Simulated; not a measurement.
Runs of the program on I. Symmetry: Fmmm, No. 69, orthorhombic system. Conventional cell: a = 4.384 Å, b = 4.731 Å, c = 7.820 Å, α = 90.00°, β = 90.00°, γ = 90.00°. I (site symmetry mmm) has 4 I at 3.23 Å as nearest neighbours.

```tsv
task	level	cell	cutoff (eV)	pressure (GPa)	relaxed volume (Å³/atom)
relaxation of cell and atoms	PBEsol+D3(BJ)	relaxed	-	0.0	33.80
band structure	PBEsol	as given	161	(a)	-
relaxation of cell and atoms	PBEsol	relaxed	-	0.0	37.44
band structure	BLYP	as given	161	(b)	-
band structure	LDA	as given	161	-2.3	-
```

Alike in all rows: potentials or basis all-electron LAPW, scalar-relativistic; no spin polarisation; k mesh 9 × 9 × 9; smearing fermi-dirac 0.05 eV; basis error allowed 0.001 eV/atom.

Task: Fill in the values left out.

Result: (a) -1.4; (b) 3.1.

Caveats: an odd number of electrons without spin polarisation forces a metal (some runs); a magnetic or distorted state may lie lower (some runs); the volume moved by over 15 % (some runs).

Not every run made on this cell is shown here.

Timing: 5 timed runs behind this took 7.9 to 61 s of wall time each (median 14 s), on one thread of Arm Neoverse V1 or Intel Xeon Platinum 8488C (Sapphire Rapids). The hosts were shared, so the times are rough. The program was a development build.
